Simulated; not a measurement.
VRu:

```
Ru V
1.0
     2.99000    0.00000    0.00000
     0.00000    2.99000    0.00000
     0.00000    0.00000    2.99000
Ru V
1 1
Direct
  0.00000 0.00000 0.00000
  0.50000 0.50000 0.50000
```

Base run:

```yaml
Program: an electronic-structure code
Functional: PBEsol
Potentials_or_basis: built-in PAW
Cutoff: "420 eV (not typed: the program's choice for these potentials)"
k_mesh: 8 × 8 × 8
Occupations: fermi-dirac, width 0.05 eV
Spin: collinear spin, ferromagnetic start
Starting_moments: "[1.2666666667, 2.5333333333] μB"
Fixed_moment: 3.8 μB
```

Its results: pressure 19.4 GPa; site moments Ru +1.22; V +1.91 μB.

Question: After a change of settings the same cell gave: pressure 28.5 GPa; site moments Ru +1.57; V +2.12 μB. Which change was it?
A. fixed moment from 3.8 μB to 4.5 μB; moments at the start from [1.27, 2.53] to [1.5, 3.0]
B. fixed moment from 3.8 μB to 1.5 μB; moments at the start from [1.27, 2.53] to [0.5, 1.0]
C. fixed moment from 3.8 μB to 0.8 μB; moments at the start from [1.27, 2.53] to [0.27, 0.53]
D. fixed moment from 3.8 μB to 2.2 μB; moments at the start from [1.27, 2.53] to [0.73, 1.47]

Answer: A.

Caveats: the total moment is fixed, so each spin has its own Fermi level; the PAW data sets come from PBE, with cores solved anew for the run's functional, which leaves a small shift of forces and pressure; the thresholds are loose for stress; the pressure on the cell as given is tens of GPa (some runs).

Cost: 7 timed runs behind this (PBEsol single point; inputs of 2 atoms) needed 0.58 to 0.84 s of wall time each (median 0.68 s), on 2 threads of AMD EPYC 9R45 (Zen 5). Launch command: `dft run input.yaml --threads 2 --pin off --max-ram 5632MiB --backend cpu --events-out ev --progress --plain --runs-dir out`. The hosts were shared, so the times are rough. The program was a development build.
